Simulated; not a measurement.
# Bi2O3 (P-3m1): notebook

Aim: see how the results for Bi2O3 move with the level of theory and the settings. Levels: LDA, PBE, r2SCAN. Tasks: band structure.

All numbers are computed with an electronic-structure code; they aren't measurements. Logs are shortened: lines on timing, memory, paths and dates and some standing lists are left out, and cuts for length are marked.

**1. The crystal as given**

The structure is trigonal, space group P-3m1 (No. 164). Conventional cell: a = 3.854 Å, b = 3.854 Å, c = 5.927 Å, α = 90.00°, β = 90.00°, γ = 120.00°. Bi (site symmetry 3m) has 4 O at 2.30 to 2.34 Å as nearest neighbours. O (site symmetry -3m) is surrounded by 6 Bi at 2.65 Å. Around O (site symmetry 3m) lie 4 Bi at 2.30 to 2.34 Å.

Measurements of this composition are mostly on another form, of space group No. 14.

**2. Band structure, LDA**

Contents of input.yaml:

```yaml
crystal:
  lattice:
    - [3.8535231672, 0.0, 0.0]
    - [-1.9267615836, 3.3372489569, 0.0]
    - [0.0, 0.0, 5.9272598622]
  atoms:
    - { symbol: Bi, position: [0.3333333333, 0.6666666667, 0.24351765] }
    - { symbol: Bi, position: [0.6666666667, 0.3333333333, 0.75648235] }
    - { symbol: O, position: [0.0, 0.0, 0.0] }
    - { symbol: O, position: [0.3333333333, 0.6666666667, 0.63151871] }
    - { symbol: O, position: [0.6666666667, 0.3333333333, 0.36848129] }
hamiltonian:
  xc: lda
  pseudopotentials: { kind: paw }
kpoints:
  mp_grid: { grid: [8, 8, 5] }
  band_path:
    path:
      - [[0.0, 0.0, 0.0], [0.5, 0.0, 0.0], [0.3333333333, 0.3333333333, 0.0], [0.0, 0.0, 0.0], [0.0, 0.0, 0.5], [0.5, 0.0, 0.5], [0.3333333333, 0.3333333333, 0.5], [0.0, 0.0, 0.5]]
      - [[0.5, 0.0, 0.5], [0.5, 0.0, 0.0]]
      - [[0.3333333333, 0.3333333333, 0.0], [0.3333333333, 0.3333333333, 0.5]]
    npoints: 14
scf:
  occupations: { method: fermi_dirac, width: 0.05 }
  n_extra_bands: 12
output:
  forces: true
  stress: true
  eigenvalues: true
  fatbands: true
```

Potentials or basis: built-in PAW.

Launch:

```sh
dft run input.yaml --threads 2 --pin off --max-ram 5632MiB --backend cpu --events-out ev --progress --plain --runs-dir out
```

The log of the run:

```text
Warning: RAYON_NUM_THREADS=2 ignored (pool sized by the plan → 2); use --threads N
scf.n_extra_bands = 12 over 24 filled bands (N_el = 48.0): the run solves 36 bands
Engine: dft, aarch64-unknown-linux-gnu
Pseudopotentials: kind: paw
Pseudopotential: Bi, paw, valence charge 15, recommended cutoff 420 eV (normal), Bi.paw
Pseudopotential: O, paw, valence charge 6, recommended cutoff 420 eV (normal), O.paw
Functional definition: SPW92
  exchange = slater_x
  correlation = pw_c
Crystal: 5 atoms, lattice volume = 76.226 Å³
Basis set: ecut = 420 eV, 1495 PW (Γ)
Bands: 36, of which v1, the nominal top of the filled ones, is band 24 counted from 1 (23 counted from 0)
Symmetry: 12 space group operations
Space group: P-3m1 (ITA 164), of the structure as read, at distance tolerance 4.2e-5 Å
k-points: 40 of 320
Non-local potential: Bi, projectors of the file, l = 0: 2, l = 1: 2, l = 2: 2, l = 3: 2
Non-local potential: O, projectors of the file, l = 0: 2, l = 1: 2, l = 2: 1
PAW form: soft (Blöchl's): semilocal exchange-correlation on the pseudo side does not see the compensation charge
PAW frozen core: Bi, regenerated for the run's functional, and the local potential with it (the file was generated under x = pbe(κ = 0.804, μ = 0.2195149727645171), c = pbe(β = 0.06672455060314922))
PAW frozen core: O, regenerated for the run's functional, and the local potential with it (the file was generated under x = pbe(κ = 0.804, μ = 0.2195149727645171), c = pbe(β = 0.06672455060314922))
PAW one-centre angular grid: Bi, 590 points (default); XC on 64 Gauss nodes
PAW one-centre angular grid: O, 110 points (default); XC on 64 Gauss nodes
Initial density: superposition of atomic densities (neutral atoms: chi_scale 0, normalization atom), corrected by the library's trained network
Initial wavefunctions: pseudopotential atomic-orbital guess
Functional: x = slater, c = lda
SCF iter   1: F=—  HF=-25835.812787 eV  |F-HF|=—  |Δ(HF+E_count)|=         —  Δρ=1.69e-2  dr2=2.06e-1  ethr=1.77e-3  ⟨swp⟩=6.4  Hψ=6822  notcnv=0  defer=86
preconditioner: auto → Resta (q_TF=auto, 2.526 Å⁻¹)  ε∞=2.9  [insulator: Δε(μ)=1.114 eV  Ē_g=21.496 eV  σ=0.050 eV  W_gap=1.00  n_scr=22 (ndim 8)  ℏωp=29.5 eV  f_vac=0.029  D(μ)=0.00/eV (n_scr^D=0)  ε∞_Penn≈2.9]
SCF iter   2: F=—  HF=-25835.773924 eV  |F-HF|=—  |Δ(HF+E_count)|=   3.89e-2  Δρ=7.69e-3  dr2=2.95e-2  ethr=4.28e-4  ⟨swp⟩=2.0  Hψ=2352  notcnv=0  defer=220
SCF iter   3: F=—  HF=-25835.766484 eV  |F-HF|=—  |Δ(HF+E_count)|=   7.44e-3  Δρ=1.97e-3  dr2=1.42e-3  ethr=6.14e-5  ⟨swp⟩=2.0  Hψ=1860  notcnv=0  defer=220
SCF iter   4: F=—  HF=-25835.765975 eV  |F-HF|=—  |Δ(HF+E_count)|=   5.08e-4  Δρ=5.08e-4  dr2=1.95e-4  ethr=2.96e-6  ⟨swp⟩=2.0  Hψ=1825  notcnv=0  defer=220
SCF iter   5: F=—  HF=-25835.765953 eV  |F-HF|=—  |Δ(HF+E_count)|=   2.27e-5  Δρ=2.63e-4  dr2=6.34e-5  ethr=4.05e-7  ⟨swp⟩=2.0  Hψ=1700  notcnv=0  defer=220
SCF iter   6: F=—  HF=-25835.765927 eV  |F-HF|=—  |Δ(HF+E_count)|=   2.54e-5  Δρ=7.04e-5  dr2=4.34e-6  ethr=1.32e-7  ⟨swp⟩=1.0  Hψ=1220  notcnv=0  defer=220
SCF iter   7: F=—  HF=-25835.765927 eV  |F-HF|=—  |Δ(HF+E_count)|=   4.36e-7  Δρ=2.00e-5  dr2=3.74e-7  ethr=9.05e-9  ⟨swp⟩=1.1  Hψ=1231  notcnv=0  defer=220
SCF iter   8: F=-25835.765927 eV  HF=-25835.765927 eV  |F-HF|=2.44e-10  |Δ(HF+E_count)|=   1.51e-8  Δρ=2.27e-6  dr2=6.54e-9  ethr=2.08e-10  ⟨swp⟩=11.5  Hψ=7295  notcnv=0
SCF 1 converged in 8 iterations: F = -25835.765927 eV  dr2 = 6.54e-9
NSCF: frozen V_eff on 129 k-points
SCF converged after 8 iterations
Free energy (F): -25835.765927 eV
Harris-Foulkes:  -25835.765927 eV  (|F-HF|=2.44e-10)
Internal energy: -25835.765927 eV  (E = F + TS)
E sigma→0 (E₀):  -25835.765927 eV
Entropy (-TS):   -0.000000 eV (-0.000 meV/atom)
Fermi energy:    11.555615 eV
--- Per-component energies (eV) ---
  E_band       = -117.825163
  E_kinetic    = 1123.781700
  E_local      = -3516.386813  (includes V_loc(G=0)·N_el)
  E_nonlocal   = 1285.830225
  E_hartree    = 1124.106629
  E_xc         = -521.241545
  E_vxc        = -572.103525  (∫ρ·V_xc dr)
  E_paw        = -21144.893299  (= ΣΔE_a)
  E_vpaw       = -687.167556  (= ΣTr[D̂ρ^β])
  E_aug_tail   = 0.006328  (compensation charges beyond the density's cutoff)
  E_ewald      = -4187.250147
  E_core_change = 0.280995  (= ΣΔE_core)
  E_smearing   = -0.000000  (= −TS)
  E_closure    = -0.000000  (closes the sum)
  Σ components = -25835.765927   (vs F -25835.765927, Δ=0.00e0)
--- Forces (eV/Å), atoms counted from 1 ---
  atom   1  Bi    -0.00000000    -0.00000000     0.06545562
  atom   2  Bi     0.00000000     0.00000000    -0.06545562
  atom   3  O      0.00000000    -0.00000000     0.00000000
  atom   4  O      0.00000000    -0.00000000    -0.00670642
  atom   5  O      0.00000000     0.00000000     0.00670642
  max |Σ_I F_I| component: 1.85e-17 eV/Å
--- Stress (GPa, compression-positive) ---
       -4.414575      -0.000000      -0.000000
        0.000000      -4.414575       0.000000
       -0.000000       0.000000      -4.045892
  P = ⅓ Tr σ = -4.2917 GPa (-42.917 kbar)
--- Band table (eV; the first three rows and the last of 40) ---
  k-point 0: bands = ["-11.6063", "-11.4738", "-11.4610", "-11.4610", "-11.4536", "-11.4536", "-11.4423", "-11.4423", "-11.3710", "-11.3710", "-8.1066", "-5.9269", "-5.4522", "1.0118", "2.9480", "6.3458", "6.9334", "6.9334", "8.2984", "8.2984", "8.7715", "8.7715", "8.8849", "10.5295", "13.1490", "15.0644", "15.0644", "15.4407", "15.4407", "16.3821", "19.8494", "21.6259", "21.6275", "21.6275", "24.0846", "24.1823"]
  k-point 1: bands = ["-11.6013", "-11.4754", "-11.4692", "-11.4692", "-11.4574", "-11.4574", "-11.4270", "-11.4270", "-11.3742", "-11.3742", "-8.0561", "-6.1463", "-5.3222", "1.1065", "2.9145", "6.4229", "6.9510", "6.9510", "8.2816", "8.2816", "8.7896", "8.7896", "9.0034", "10.5061", "12.7925", "14.4360", "14.4360", "15.9845", "16.1468", "16.1468", "20.2990", "21.6760", "21.6760", "21.8610", "23.2602", "25.1086"]
  k-point 2: bands = ["-11.5925", "-11.4785", "-11.4737", "-11.4737", "-11.4651", "-11.4651", "-11.4040", "-11.4040", "-11.3851", "-11.3851", "-7.9603", "-6.4224", "-5.2041", "1.2687", "2.8446", "6.5840", "6.9798", "6.9798", "8.2527", "8.2527", "8.8199", "8.8199", "9.2797", "10.2822", "12.3206", "13.9735", "13.9735", "15.5477", "16.7444", "16.7444", "20.5914", "21.7572", "21.7572", "22.2801", "22.5870", "24.9519"]
  k-point 39: bands = ["-11.6206", "-11.5997", "-11.4678", "-11.4584", "-11.4444", "-11.4199", "-11.4141", "-11.4052", "-11.3839", "-11.3791", "-6.5020", "-6.1980", "-5.1144", "0.1720", "0.6618", "4.8368", "6.6363", "6.9491", "7.4324", "7.8029", "8.2161", "9.1965", "9.9642", "10.3843", "13.9090", "14.9061", "15.1054", "15.9710", "16.4979", "16.6434", "19.6948", "21.4728", "22.3007", "22.6260", "25.1690", "25.5529"]
```

Run time: 11 s. Hardware: 2 threads of Arm Neoverse V1, shared host; peak memory 0.41 GiB.

What came out:

```yaml
Free_energy: -25835.7659 eV
Pressure: -4.3 GPa
Largest_force: 0.065 eV/Å
Band_gap_on_the_k_mesh: 1.26 eV, indirect (least direct gap 1.71 eV)
Band_gap_along_the_path: 1.08 eV, indirect (least direct gap 1.57 eV)
```

Forces in eV/Å, atoms in the order of the input:
```
Bi   0.000  0.000  0.065
Bi   0.000  0.000 -0.065
O    0.000  0.000  0.000
O    0.000  0.000 -0.007
O    0.000  0.000  0.007
```

Levels at the corners of the path, in eV from the valence-band top:
| point | band 21 | band 22 | band 23 | band 24 | band 25 | band 26 | band 27 | band 28 |
| --- | --- | --- | --- | --- | --- | --- | --- | --- |
| Γ | -2.16 | -2.16 | -2.05 | -0.40 | 2.21 | 4.13 | 4.13 | 4.51 |
| M | -2.63 | -2.02 | -1.67 | 0.00 | 2.81 | 4.16 | 5.11 | 5.21 |
| K | -1.88 | -1.33 | -0.73 | -0.73 | 3.85 | 4.10 | 4.10 | 5.36 |
| Γ | -2.16 | -2.16 | -2.05 | -0.40 | 2.21 | 4.13 | 4.13 | 4.51 |
| A | -2.11 | -2.11 | -1.58 | -0.74 | 1.33 | 2.98 | 2.98 | 4.55 |
| L | -1.64 | -1.51 | -1.47 | -0.49 | 1.08 | 4.24 | 4.59 | 5.36 |
| H | -3.17 | -1.85 | -0.73 | -0.73 | 3.63 | 3.74 | 3.74 | 5.42 |
| A | -2.11 | -2.11 | -1.58 | -0.74 | 1.33 | 2.98 | 2.98 | 4.55 |
| L | -1.64 | -1.51 | -1.47 | -0.49 | 1.08 | 4.24 | 4.59 | 5.36 |
| M | -2.63 | -2.02 | -1.67 | 0.00 | 2.81 | 4.16 | 5.11 | 5.21 |
| K | -1.88 | -1.33 | -0.73 | -0.73 | 3.85 | 4.10 | 4.10 | 5.36 |
| H | -3.17 | -1.85 | -0.73 | -0.73 | 3.63 | 3.74 | 3.74 | 5.42 |

Caveat: the k mesh misses the band edges, so the gap on the mesh is wider than the one along the path; the pressure holds a Pulay correction of +0.7 GPa for the finite cutoff; spin-orbit coupling is left out, which as a rule narrows the gap of such compounds by several tenths of an eV; the PAW data sets come from PBE, with cores solved anew for the run's functional, which leaves a small shift of forces and pressure.

[end of part 1 of 2]
